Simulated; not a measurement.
# Settings compared: RbZn4As3

Input:

```yaml
crystal:
  lattice:
    - [4.132579, 0.0, 0.0]
    - [0.0, 4.132579, 0.0]
    - [0.0, 0.0, 10.258632]
  atoms:
    - { symbol: Rb, position: [0.0, 0.0, 0.5] }
    - { symbol: Zn, position: [0.0, 0.5, 0.15912] }
    - { symbol: Zn, position: [0.5, 0.0, 0.15912] }
    - { symbol: Zn, position: [0.0, 0.5, 0.84088] }
    - { symbol: Zn, position: [0.5, 0.0, 0.84088] }
    - { symbol: As, position: [0.5, 0.5, 0.29233] }
    - { symbol: As, position: [0.5, 0.5, 0.70767] }
    - { symbol: As, position: [0.0, 0.0, 0.0] }
  symmetry: { tolerance: 0.0003 }
kpoints:
  mp_grid: { grid: [4, 4, 2], shift: [0, 0, 0] }
magnetization:
  spin_polarized: false
scf:
  occupations: { method: fermi_dirac }
hamiltonian:
  pseudopotentials: { kind: paw }
  xc: pbe
basis:
  ecutwfc: 420
output:
  forces: true
  stress: true
  eigenvalues: true
relax:
  max_steps: 40
  cell: {}
```

Run with:

```bash
dft run input.yaml --threads 1 --pin off --max-ram 2560MiB --backend cpu --events-out ev --progress --plain --runs-dir out
```

Origin of the cell: a database entry, scaled a little.

The smearing width isn't typed, so it takes its default of 0.1 eV.

Output of this run (shortened):

```
Pseudopotentials: kind: paw
Pseudopotential: Rb, paw, valence charge 9, recommended cutoff 420 eV (normal), Rb.paw
Pseudopotential: Zn, paw, valence charge 12, recommended cutoff 420 eV (normal), Zn.paw
Pseudopotential: As, paw, valence charge 15, recommended cutoff 420 eV (normal), As.paw
Functional definition: PBE
  exchange = pbe_x(kappa = kappa, mu = beta*pi^2/3)
  correlation = pbe_c(beta = beta)
Crystal: 8 atoms, lattice volume = 175.199 Å³
Basis set: ecut = 420 eV, 3411 PW (Γ), exchange–correlation on 60×60×144 points (8 copies of the dense FFT grid, shifted against one another)
Bands: 62, of which v1, the nominal top of the filled ones, is band 51 counted from 1 (50 counted from 0)
Symmetry: 16 space group operations
Space group: P4/mmm (ITA 123), of the structure as read, at distance tolerance 1.7e-3 Å
[… 7 lines left out …]
Initial density: superposition of atomic densities (neutral atoms: chi_scale 0, normalization atom), corrected by the library's trained network
Functional: x = pbe(κ = 0.804, μ = 0.219515), c = pbe(β = 0.066725)
SCF iter   1: F=—  HF=-31113.930453 eV  Δρ=1.44e-3  dr2=6.38e-3  defer=4
SCF iter   2: F=—  HF=-31113.931422 eV  Δρ=1.00e-3  dr2=9.81e-3  defer=6
SCF iter   3: F=—  HF=-31113.929728 eV  Δρ=4.33e-4  dr2=9.31e-4  defer=6
SCF iter   4: F=—  HF=-31113.929508 eV  Δρ=1.10e-4  dr2=1.67e-5  defer=6
SCF iter   5: F=—  HF=-31113.929540 eV  Δρ=5.00e-5  dr2=5.33e-6  defer=6
SCF iter   6: F=—  HF=-31113.929539 eV  Δρ=9.07e-6  dr2=1.14e-7  defer=6
SCF iter   7: F=-31113.929539 eV  HF=-31113.929539 eV  Δρ=3.36e-6  dr2=1.05e-8
relax step   1: F+E_penalty+E_count = -31113.929539 eV  Δ(F+E_penalty+E_count) = +0.000e0 eV  max|allowed force component| = 3.323e-1 eV/Å  Δτ_max = 0.0000 Å  P = +3.192 GPa  Ω = 175.199 Å³ […]
relax step   2: F+E_penalty+E_count = -31114.035172 eV  Δ(F+E_penalty+E_count) = -1.056e-1 eV  max|allowed force component| = 9.918e-2 eV/Å  Δτ_max = 0.0310 Å  P = +0.736 GPa  Ω = 183.727 Å³ […]
relax step   3: F+E_penalty+E_count = -31114.043229 eV  Δ(F+E_penalty+E_count) = -8.056e-3 eV  max|allowed force component| = 1.289e-2 eV/Å  Δτ_max = 0.0234 Å  P = +0.124 GPa  Ω = 186.696 Å³ […]
relax step   4: F+E_penalty+E_count = -31114.043384 eV  Δ(F+E_penalty+E_count) = -1.557e-4 eV  max|allowed force component| = 4.005e-3 eV/Å  Δτ_max = 0.0035 Å  P = -0.017 GPa  Ω = 187.212 Å³ […]
relax step   5: F+E_penalty+E_count = -31114.047941 eV  Δ(F+E_penalty+E_count) = -4.557e-3 eV  max|allowed force component| = 5.078e-3 eV/Å  Δτ_max = 0.0000 Å  P = -0.016 GPa  Ω = 187.212 Å³  stress off target by 2.60e-2 GPa […]
SCF 5 converged in 7 iterations: F = -31114.047941 eV  dr2 = 3.57e-11
basis re-selected at this cell: Δ(F+E_penalty+E_count) = -4.557e-3 eV, ΔP = +0.001 GPa vs the last step (what re-selecting the basis moved, of the pressure what is left beyond the Pulay corre […]
SCF converged after 7 iterations
Free energy (F): -31114.047941 eV
Harris-Foulkes:  -31114.047941 eV  (|F-HF|=1.09e-10)
Internal energy: -31114.015084 eV  (E = F + TS)
E sigma→0 (E₀):  -31114.031513 eV
Entropy (-TS):   -0.032857 eV (-4.107 meV/atom)
Fermi energy:    7.839741 eV
--- Per-component energies (eV) ---
  E_band       = -782.918938
  E_kinetic    = 1025.264892
  E_local      = -16555.669616  (includes V_loc(G=0)·N_el)
  E_nonlocal   = 615.069458
  E_hartree    = 7820.540992
  E_xc         = -916.616175
  E_vxc        = -581.970571  (∫ρ·V_xc dr)
  E_paw        = -15433.841698  (= ΣΔE_a)
  E_vpaw       = -926.693994  (= ΣTr[D̂ρ^β])
  E_aug_tail   = -0.001440  (compensation charges beyond the density's cutoff)
  E_ewald      = -7668.761496
  E_smearing   = -0.032857  (= −TS)
  Σ components = -31114.047941   (vs F -31114.047941, Δ=0.00e0)
--- Forces (eV/Å), atoms counted from 1 ---
  atom   1  Rb     0.000000     0.000000     0.000000
  atom   2  Zn     0.000000     0.000000    -0.003956
  atom   3  Zn     0.000000     0.000000    -0.003956
  atom   4  Zn     0.000000     0.000000     0.003956
  atom   5  Zn     0.000000     0.000000     0.003956
  atom   6  As     0.000000     0.000000    -0.005078
  atom   7  As     0.000000     0.000000     0.005078
  atom   8  As     0.000000     0.000000     0.000000
  max |Σ_I F_I| component: 0.0 eV/Å
--- Stress (GPa, compression-positive) ---
       -0.025954       0.000000       0.000000
        0.000000      -0.025954       0.000000
        0.000000       0.000000       0.004755
  P = ⅓ Tr σ = -0.0157 GPa (-0.157 kbar)
--- Relaxed structure (4 steps of the walk, 4 accepted, 1 SCFs on fresh bases) ---
  F+E_penalty+E_count = -31114.047941 eV   max|allowed force component| = 5.078e-3 eV/Å   (the final SCF, on the basis selected at the relaxed cell)
  cell:  # Å, volume = 187.2117 Å³
    - [4.257603, 0.0, 0.0]
    - [0.0, 4.257603, 0.0]
    - [0.0, 0.0, 10.327678]
  atoms:
    - { symbol: Rb, position: [0.0, 0.0, 0.5] }
    - { symbol: Zn, position: [0.0, 0.5, 0.155381] }
    - { symbol: Zn, position: [0.5, 0.0, 0.155381] }
    - { symbol: Zn, position: [0.0, 0.5, 0.844619] }
    - { symbol: Zn, position: [0.5, 0.0, 0.844619] }
    - { symbol: As, position: [0.5, 0.5, 0.287210] }
    - { symbol: As, position: [0.5, 0.5, 0.712790] }
    - { symbol: As, position: [0.0, 0.0, 0.0] }
```

The same input was run again with these changes:

1. `scf.mixing.preconditioner` default → ldos
2. `scf.occupations.width` default → 0.3
3. `scf.eigensolver.kind` default → davidson
4. `scf.max_iter` default → 1

```json
{"run": "base", "end": "converged", "SCF iterations": "30", "volume (Å³/atom)": "23.40", "max force component (eV/Å)": "0.005", "moment (μB)": "–", "ΔE(σ→0) (meV/atom)": "0"}
{"run": "1", "end": "converged", "SCF iterations": "30", "volume (Å³/atom)": "23.40", "max force component (eV/Å)": "0.005", "moment (μB)": "–", "ΔE(σ→0) (meV/atom)": "0.00"}
{"run": "2", "end": "converged", "SCF iterations": "31", "volume (Å³/atom)": "23.52", "max force component (eV/Å)": "0.002", "moment (μB)": "–", "ΔE(σ→0) (meV/atom)": "6.19"}
{"run": "3", "end": "converged", "SCF iterations": "32", "volume (Å³/atom)": "23.40", "max force component (eV/Å)": "0.005", "moment (μB)": "–", "ΔE(σ→0) (meV/atom)": "0.00"}
{"run": "4", "end": "SCF not converged", "SCF iterations": "1", "volume (Å³/atom)": "–", "max force component (eV/Å)": "–", "moment (μB)": "–", "ΔE(σ→0) (meV/atom)": "–"}
```

Energies are compared only where functional, datasets, charge and starting cell are the same.

Not properties of the system: run 2 (too coarse or loose: `scf.occupations.width` = 0.3).

Caveats of the base run: the k mesh is coarse if the cell is a metal; the relaxation held the start's symmetry, so the end may be a saddle point.

Run 2: wide smearing.

The base run took 82 s on 1 thread of Arm Neoverse N1 (shared host), peak memory 0.49 GiB, from the program's own first density.
